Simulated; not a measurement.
Crystal: NiTe (Imgreite).

```
CELL_PARAMETERS angstrom
3.95700 0.00000 0.00000
-1.97850 3.42686 0.00000
0.00000 0.00000 5.35400
ATOMIC_POSITIONS crystal
Te 0.66667 0.33333 0.75000
Te 0.33333 0.66667 0.25000
Ni 0.00000 0.00000 0.50000
Ni 0.00000 0.00000 0.00000
```

- Program: an electronic-structure code
- Task: relaxation of cell and atoms
- Functional: BLYP
- Potentials or basis: built-in PAW
- Cutoff: 420 eV (not typed: the program's choice for these potentials)
- k mesh: 8 × 8 × 5
- Occupations: gaussian, width 0.05 eV
- Spin: collinear spin, ferromagnetic start
- Starting moments: [0.0, 0.0, 1.0, 1.0] μB

At the start: volume 18.15 Å³/atom.

Question: How do energy, volume and symmetry change on relaxing?

Answer: It ends after 5 steps and the volume is 20.12 Å³/atom (+10.9 %); space group P6_3/mmc (No. 194, to 0.05 Å); moment 0.00 μB per cell.

Step by step:
```tsv
step	energy change (eV)	largest force (eV/Å)	volume (Å³)
1	0.0000	0.0000	72.60
2	-0.2287	0.0000	81.80
3	-0.2354	0.0000	80.70
4	-0.2357	0.0000	80.50
5	-0.2385	0.0000	80.50
```

Final structure:
```
CELL_PARAMETERS angstrom
4.11032 0.00000 0.00000
-2.05516 3.55964 0.00000
0.00000 0.00000 5.50160
ATOMIC_POSITIONS crystal
Te 0.66667 0.33333 0.75000
Te 0.33333 0.66667 0.25000
Ni 0.00000 0.00000 0.50000
Ni 0.00000 0.00000 0.00000
```

Caveat: the plane-wave basis is chosen anew once the cell has moved, so the energies of steps on either side of that aren't comparable; the volume moved by +11 % from the deposited cell, more than functionals usually miss; the PAW data sets come from PBE, with cores solved anew for the run's functional, which leaves a small shift of forces and pressure; the starting moments weren't kept.

Cost: the BLYP cell relaxation behind this (4 atoms in its input) took 2 min of wall time on 2 threads of Intel Xeon at 2.5 GHz (Skylake/Cascade Lake), with a peak memory of 0.53 GiB. The command was `dft run input.yaml --threads 2 --pin off --max-ram 5632MiB --backend cpu --events-out ev --progress --plain --runs-dir out`. The host was shared, so the time is rough. The program was a development build.
